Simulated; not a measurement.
All numbers below come from DFT PBE, scalar-relativistic, plane waves, PAW.

Cutoff 420 eV; k points 9×9×9 on the computed 4-atom cell (Γ-centred); Gaussian smearing, width 0.02 eV; no spin polarisation.

Structure with the computed forces (eV/Å) in the last three columns:

```xyz
4
Lattice="2.5031 1.2853 8.0179 -2.0691 1.1946 7.9007 0.1384 -2.8105 8.0179" Properties=species:S:1:pos:R:3:forces:R:3 pbc="T T T" pressure_GPa=-0.39
Mg    0.3847   -0.2221   12.2037   -0.9800    0.5660   -0.9080
Cd    0.4698   -0.2713   23.8549    0.3240   -0.1870    0.0260
Te    0.4668   -0.2696   20.7672    0.9910   -0.5720    0.8050
Te    0.2530   -0.1461    8.9998   -0.3350    0.1930    0.0770
```

Stress tensor (GPa, compression positive):

```
 1.65 -1.12  0.03
-1.12  0.35 -0.02
 0.03 -0.02 -3.16
```

Time and hardware: the PBE single point behind this (4 atoms in its input) took 74 s of wall time on one thread (processor not recorded). The program was a development build.
